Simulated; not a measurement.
Runs of the program on HfS2. Symmetry: P-3m1, No. 164, trigonal system. The conventional cell has a = 3.640 Å, b = 3.640 Å, c = 6.056 Å, α = 90.00°, β = 90.00°, γ = 120.00°. Around Hf (site symmetry -3m) lie 6 S at 2.54 Å. S (site symmetry 3m) is surrounded by 3 Hf at 2.54 Å. The cell is a database's computed one.

```tsv
task	level	spin	cell	k mesh	smearing	atoms under strain	points for each segment of the path	gap on the mesh (eV)	pressure (GPa)	relaxed volume (Å³/atom)	largest force (eV/Å)
relaxation of cell and atoms	PBEsol	off	relaxed	8 × 8 × 5	fermi-dirac 0.05 eV	-	-	0.96	0.0	22.16	0.01
elastic constants	LDA	off	as given	6 × 6 × 4	fixed	relaxed	-	1.09	-2.8	-	-
band structure	LDA	SOC, no magnetisation	as given	6 × 6 × 4	fermi-dirac 0.05 eV	-	14	0.97	-4.0	-	(a)
relaxation of cell and atoms	LDA	off	relaxed	8 × 8 × 5	fermi-dirac 0.05 eV	-	-	0.62	0.0	20.76	-
band structure	PBEsol	off	as given	8 × 8 × 5	fermi-dirac 0.05 eV	-	14	1.11	-1.5	-	0.01
band structure	LDA	off	as given	8 × 8 × 5	fermi-dirac 0.05 eV	-	14	1.04	(b)	-	0.21
```

Alike in all rows: potentials or basis built-in PAW; cutoff (eV) 420.

Q: Estimate the missing entries.

A: (a) 0.23; (b) -3.9.

Caveats: the PAW data sets come from PBE, with cores solved anew for the run's functional, which leaves a small shift of forces and pressure; spin-orbit coupling is left out, which moves the levels of the heavy elements (some runs); odd divisions of the mesh miss points on the zone boundary, where band edges often lie, so the gap on the mesh can be too wide (some runs); the plane-wave basis is chosen anew once the cell has moved, so the energies of steps on either side of that aren't comparable (some runs); this functional lacks dispersion, which binds the layers, so the pressure and a relaxed spacing across them are unreliable (some runs).

A k mesh can miss the band edges, and rows without SOC leave out spin-orbit coupling on Hf.

Runs at the PBE level aren't shown here.

Wall-clock times with 3 atoms in the input: PBEsol band structure, 8.9 s; LDA band structure, 9 s; PBEsol cell relaxation, 22 s; LDA cell relaxation, 24 s; LDA band structure with spin-orbit coupling, 72 s; LDA elastic-constant run, 85 s. They ran on 2 threads of Intel Xeon at 2.5 GHz (Skylake/Cascade Lake). Launch command: `dft run input.yaml --threads 2 --pin off --max-ram 5632MiB --backend cpu --events-out ev --progress --plain --runs-dir out`. The times give a sense of scale, and aren't a controlled comparison. The hosts were shared, so the times are rough. The program was a development build.
